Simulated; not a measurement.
All-electron card of PdF$_{2}$

```
Pd F
1.0
     4.93100    0.00000    0.00000
     0.00000    4.93100    0.00000
     0.00000    0.00000    3.36700
Pd F
2 4
Cartesian
  0.0000 0.0000 0.0000
  2.4655 2.4655 1.6835
  1.4892 1.4892 0.0000
  0.9763 3.9547 1.6835
  3.4418 3.4418 0.0000
  3.9547 0.9763 1.6835
```

Atom numbers follow the list: Pd1, Pd2, F3, F4, F5, F6.

The cell is COD entry 9009078, as deposited and not checked against the literature; nothing was relaxed.

Spin polarisation is left out, and whether a magnetic state lies lower isn't shown here.

Methods: DFT, PBE, all-electron LAPW, scalar-relativistic; DFT, PBE, PAW with the program's default frozen-core files, scalar-relativistic.

For LAPW: a Γ-centred 6×6×8 k mesh, Fermi–Dirac smearing of 0.08 eV, basis error target 1 meV/atom, no spin polarisation. PAW takes a cutoff of 420 eV at this cell. The runs share mesh, smearing and spin set-up. Values come from LAPW unless marked.

- Pressure at this cell: 4.90 GPa
- Band gap: none: bands cross the Fermi level, a metal
- Stress xx, yy, zz (compression positive): 4.01, 4.01, 6.66 GPa
- Largest force: 0.035 eV/Å on F3
- Density of states at the Fermi level (0.2 eV bin): 3.83 states/eV per cell
- Löwdin charges (with 0.39 e of the cell spilling out of the atomic basis, so their sizes and signs hang on that basis): Pd1 1.45, F3 -0.62 e
- Bader charges (from the PAW run): Pd1 +1.17, F3 -0.58 e
- Volume per atom: 13.64 Å³

Of two timed runs behind this (inputs of 6 atoms), the shorter needed 23 s of wall time and the longer 86 s, on 2 threads (processor not recorded). The program was a development build.
